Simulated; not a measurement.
Input and command of a plane-wave DFT calculation:

```yaml
crystal:
  lattice:
    - [1.9353564681, 1.1173785778, 6.6131166243]
    - [-1.9353564681, 1.1173785778, 6.6131166243]
    - [0.0, -2.2347571556, 6.6131166243]
  atoms:
    - { symbol: Ga, position: [0.9976126639, 0.9976126639, 0.9976126639] }
    - { symbol: Ga, position: [0.5024770881, 0.5024770881, 0.5024770881] }
    - { symbol: P, position: [0.625050415, 0.625050415, 0.625050415] }
    - { symbol: As, position: [0.124859823, 0.124859823, 0.124859823] }
basis:
  ecutwfc: 500
kpoints:
  mp_grid: { grid: [12, 12, 12] }
hamiltonian:
  xc: r2scan
scf:
  occupations: { method: gaussian, width: 0.05 }
output:
  forces: true
  stress: true
  eigenvalues: true
```

```bash
dft run input.yaml --threads 2 --pin off --max-ram 5120MiB --backend cpu --events-out ev --progress --plain --runs-dir out
```

Processor: AMD EPYC 9R45 96-Core Processor (Zen 5), 2 threads, on a host shared with other jobs.

Q: Estimate time, memory and problem size.

A: About 14 s on 2 threads of AMD EPYC 9R45 96-Core Processor (Zen 5), with other jobs on the host, peak memory 0.89 GiB. It solves 28 bands at 189 k points (the mesh reduced by symmetry) with about 2161 plane waves, in 7 SCF iterations.
